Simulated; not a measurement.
The system is LiPd.

```
Pd Li
1.0
     2.97700    0.00000    0.00000
     0.00000    2.97700    0.00000
     0.00000    0.00000    2.97700
Pd Li
1 1
Direct
  0.50000 0.50000 0.50000
  0.00000 0.00000 0.00000
```

Base run:

| Property | Result |
| --- | --- |
| Program | unnamed code |
| Functional | PBEsol |
| Potentials or basis | built-in PAW |
| Cutoff | 420 eV (not typed: the program's choice for these potentials) |
| k mesh | 9 × 9 × 9 |
| Occupations | fermi-dirac, width 0.05 eV |
| Spin | no spin polarisation |
| Hubbard terms | Pd d U = 3 eV |

Its results: band gap on the k mesh none (metal or under the smearing width); pressure -2.8 GPa.

The run is repeated on the same cell with these changes: hubbard terms from Pd d U = 3 eV to Pd d U = 8 eV. What comes out?

Band gap on the k mesh none (metal or under the smearing width); pressure -1.9 GPa.

Caveats: U without spin polarisation on a metal has little footing; the PAW data sets come from PBE, with cores solved anew for the run's functional, which leaves a small shift of forces and pressure; the U is typed as a test and isn't derived for this compound.

Of two timed runs behind this (PBEsol+U single point; inputs of 2 atoms), the shorter took 0.96 s of wall time and the longer 1.4 s, on 2 threads of Arm Neoverse V2. The hosts were shared with other jobs. The program was a development build.
